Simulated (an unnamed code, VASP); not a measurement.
This is a calculation of HfB2 for the unnamed code.

Contents of input.yaml:

```yaml
crystal:
  lattice:
    - [3.14, 0.0, 0.0]
    - [-1.57, 2.7193197679, 0.0]
    - [0.0, 0.0, 3.48]
  atoms:
    - { symbol: Hf, position: [0.0, 0.0, 0.0] }
    - { symbol: B, position: [0.6666666667, 0.3333333333, 0.5] }
    - { symbol: B, position: [0.3333333333, 0.6666666667, 0.5] }
hamiltonian:
  xc: pbe
  pseudopotentials: { kind: paw }
kpoints:
  mp_grid: { grid: [10, 10, 8] }
scf:
  occupations: { method: gaussian, width: 0.012 }
output:
  forces: true
  stress: true
  eigenvalues: true
```

Potentials or basis: unnamed-code PAW.

Launch:

```bash
$ dft run input.yaml --threads 2 --pin off --max-ram 5632MiB --backend cpu --events-out ev --progress --plain --runs-dir out
```

Q: Translate it to VASP 6.6.1. Potentials there: VASP PAW PBE potentials, release 64 (Hf_pv, B).

A: As run (the cutoff follows the program's own potentials):

The input INCAR:

```
PREC = Accurate
ENCUT = 520
EDIFF = 1E-6
ISMEAR = 0
SIGMA = 0.012
LREAL = False
LASPH = True
NELM = 100
ALGO = Normal
ISIF = 2
LWAVE = False
LCHARG = False
GGA = PE
NBANDS = 15
```

Contents of KPOINTS:

```
Automatic mesh
0
Gamma
  10 10 8
```

File POSCAR:

```
HfB2
1.0
    3.1400000000      0.0000000000      0.0000000000
   -1.5700000000      2.7193197679      0.0000000000
    0.0000000000      0.0000000000      3.4800000000
Hf B
1 2
Direct
    0.0000000000      0.0000000000      0.0000000000
    0.6666666667      0.3333333333      0.5000000000
    0.3333333333      0.6666666667      0.5000000000
```

Potentials or basis: VASP PAW PBE potentials, release 64 (Hf_pv, B).

Command:

```sh
$ cat potpaw_PBE.64/Hf_pv/POTCAR potpaw_PBE.64/B/POTCAR > POTCAR
$ mpirun -np 1 vasp_std > vasp.out
```

Both were run:

|  | VASP | unnamed code | unnamed code less VASP |
| --- | --- | --- | --- |
| gap on the k mesh at the Fermi level (eV) | none | none | - |
| pressure (GPa) | 1.0 | 1.4 | +0.38 |
| largest component of the traceless stress (GPa) | 0.59 | 0.40 | -0.187 |

A gap of «none» marks a metal or a gap that the smearing closes. With one functional, cell and mesh, what is left measures potentials, basis and numerics. The two sets of potentials don't hold the same shells in valence.

The runs have no spin-orbit coupling, so splittings on Hf are missing.

Run times:

- unnamed code: 0.65 s of wall time on 2 threads of an Intel Xeon 6975P-C (Granite Rapids), started by `dft run input.yaml --threads 2 --pin off --max-ram 5632MiB --backend cpu --events-out ev --progress --plain --runs-dir out`.

Each time is that of a single run on a host shared with other jobs, which can slow it. A run may also have computed things that aren't shown. The unnamed code was a development build. These times show the scale of the cost.
